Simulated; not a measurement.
A plane-wave DFT run (scalar-relativistic PAW potentials unless the input names others): input and command.

```yaml
crystal:
  lattice:
    - [0.0, 2.6624693815, 2.6624693815]
    - [2.6624693815, 0.0, 2.6624693815]
    - [2.6624693815, 2.6624693815, 0.0]
  atoms:
    - { symbol: Cd, position: [0.0, 0.0, 0.0] }
    - { symbol: S, position: [0.5, 0.5, 0.5] }
basis:
  ecutwfc: 420
kpoints:
  mp_grid: { grid: [12, 12, 12] }
hamiltonian:
  xc: pbe
scf:
  occupations: { method: fixed }
  max_iter: 100
output:
  forces: true
  eigenvalues: true
  stress: true
```

```bash
dft run input.yaml --threads 1 --pin off --max-ram 2560MiB --backend cpu --events-out ev --progress --plain --runs-dir out
```

Abridged log:
```
Basis set: ecut = 420 eV, 725 PW (Γ), exchange–correlation on 54×54×54 points (8 copies of the dense FFT grid, shifted against one another)
Bands: 17, of which v1, the nominal top of the filled ones, is band 13 counted from 1 (12 counted from 0)
Symmetry: 48 space group operations
k-points: 72 of 1728
SCF iter   1: F=—  HF=-9157.468352 eV  |F-HF|=—  |Δ(HF+E_count)|=         —  Δρ=1.40e-3  dr2=9.35e-4  ethr=1.77e-3  ⟨swp⟩=4.3  Hψ=5161  notcnv=0  defer=136
SCF iter   2: F=—  HF=-9157.468820 eV  |F-HF|=—  |Δ(HF+E_count)|=   4.67e-4  Δρ=4.93e-4  dr2=8.41e-5  ethr=3.60e-6  ⟨swp⟩=2.1  Hψ=2584  notcnv=0  defer=139
SCF iter   3: F=—  HF=-9157.468823 eV  |F-HF|=—  |Δ(HF+E_count)|=   3.13e-6  Δρ=2.14e-4  dr2=1.17e-5  ethr=3.23e-7  ⟨swp⟩=2.3  Hψ=1772  notcnv=0  defer=133
SCF iter   4: F=—  HF=-9157.468843 eV  |F-HF|=—  |Δ(HF+E_count)|=   2.07e-5  Δρ=1.11e-4  dr2=2.88e-6  ethr=4.49e-8  ⟨swp⟩=2.0  Hψ=1756  notcnv=0  defer=137
SCF iter   5: F=-9157.468845 eV  HF=-9157.468845 eV  |F-HF|=1.81e-8  |Δ(HF+E_count)|=   1.45e-6  Δρ=1.63e-5  dr2=7.14e-8  ethr=1.11e-8  ⟨swp⟩=2.6  Hψ=2248  notcnv=0  defer=137
SCF iter   6: F=-9157.468845 eV  HF=-9157.468845 eV  |F-HF|=3.01e-9  |Δ(HF+E_count)|=   3.98e-8  Δρ=3.28e-6  dr2=4.95e-9  ethr=2.75e-10  ⟨swp⟩=5.0  Hψ=5789  notcnv=0
SCF 1 converged in 6 iterations: F = -9157.468845 eV  dr2 = 4.95e-9
SCF converged after 6 iterations
Free energy (F): -9157.468845 eV
Harris-Foulkes:  -9157.468845 eV  (|F-HF|=3.01e-9)
Internal energy: -9157.468845 eV  (E = F + TS)
E sigma→0 (E₀):  -9157.468845 eV
Fermi energy:    11.118204 eV
--- Forces (eV/Å), atoms counted from 1 ---
  atom   1  Cd     0.00000000     0.00000000     0.00000000
  atom   2  S      0.00000000     0.00000000     0.00000000
--- Stress (GPa, compression-positive) ---
        8.481473       0.000000       0.000000
        0.000000       8.481473       0.000000
        0.000000       0.000000       8.481473
  P = ⅓ Tr σ = 8.4815 GPa (84.815 kbar)
```

One setting here is unusual or wrong in general: fixed occupations typed without regard to the gap (scf.occupations: {"method": "gaussian", "width": 0.01} → {"method": "fixed"}). For this cell it did little harm to the result: the run converged in 6 SCF iterations (reference: 6) with an energy at zero smearing within 0.01 meV/atom of the reference's, pressure 8.48 GPa, largest force 0.000 eV/Å, gap on the mesh 0.24 eV. A reference run from the same start on usual settings converged with pressure 8.48 GPa, largest force 0.000 eV/Å, gap on the mesh 0.24 eV.

It took 2 s on 1 thread of Arm Neoverse V2, with other jobs on the host, peak memory 0.31 GiB.